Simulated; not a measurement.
# Polymorphs of KCl

The calculation used DFT PBE, scalar-relativistic, plane waves, PAW. Settings: cutoff 420 eV, Γ-centred meshes no coarser than 0.19 Å⁻¹ for metals and 0.3 Å⁻¹ for insulators (2π included), Gaussian smearing.

All energies are static (0 K, no zero-point motion). Only the structures computed here compete, so a lower one can exist. No run is spin-polarised.

```json
{"#": "1", "started from": "database cell", "space group": "Fm-3m (No. 225)", "atoms": "2", "V (Å³/atom)": "32.5", "ΔE (meV/atom)": "0", "gap on mesh (eV)": "5.05"}
{"#": "2", "started from": "sites of a reported SnS cell", "space group": "Cmcm (No. 63)", "atoms": "4", "V (Å³/atom)": "30.9", "ΔE (meV/atom)": "58", "gap on mesh (eV)": "4.81"}
{"#": "3", "started from": "database cell", "space group": "Pm-3m (No. 221)", "atoms": "2", "V (Å³/atom)": "28.2", "ΔE (meV/atom)": "78", "gap on mesh (eV)": "4.81"}
{"#": "4", "started from": "CoSn type, changed", "space group": "P6/mmm (No. 191)", "atoms": "6", "V (Å³/atom)": "35.7", "ΔE (meV/atom)": "200", "gap on mesh (eV)": "3.26"}
```

The lowest structure: Space group Fm-3m (No. 225), cubic, a = 6.380 Å. Around K lie 6 Cl at 3.19 Å; Cl has 6 K at 3.19 Å. Its energy against the elements is -1.998 eV/atom. Energies over the elements count from the lowest elemental structures computed at the same level (Cl₂ as a molecule), with no empirical corrections.

```cif
data_structure
_symmetry_space_group_name_H-M 'Fm-3m'
_symmetry_Int_Tables_number 225
_cell_length_a 6.3796
_cell_length_b 6.3796
_cell_length_c 6.3796
_cell_angle_alpha 90.000
_cell_angle_beta 90.000
_cell_angle_gamma 90.000
_cell_volume 259.64
loop_
_atom_site_label
_atom_site_type_symbol
_atom_site_symmetry_multiplicity
_atom_site_Wyckoff_symbol
_atom_site_fract_x
_atom_site_fract_y
_atom_site_fract_z
_atom_site_occupancy
K1 K 4 a 0.00000 0.00000 0.00000 1
Cl1 Cl 4 b 0.50000 0.00000 0.00000 1
```

The second: Space group Cmcm (No. 63), orthorhombic, a = 4.112 Å, b = 12.389 Å, c = 4.849 Å. Around K lie 5 Cl at 3.16–3.18 Å; around Cl lie 5 K at 3.16–3.18 Å.

**Question.** Which structure would take over first under pressure, if all were incompressible?

**Answer.** Number 3, Pm-3m (No. 221), has the least ΔE/ΔV: 78 meV/atom over 32.46 − 28.21 Å³/atom, about 2.9 GPa. This crude estimate ignores compression.

Run times: 13 of the runs behind this took 0.58 to 36 s of wall time each (median 2.1 s), on 1 to 4 threads of various AMD EPYC, Arm Neoverse and Intel Xeon processors (where recorded). Among them: PBE cell relaxation (10 runs, 2 to 6 atoms), 0.58 to 36 s each on 1 to 4 threads; PBE relaxation (2 atoms), 20 s on one thread. The times give a sense of scale, and aren't a controlled comparison. Some hosts were shared, so the times are rough. The program was a development build.
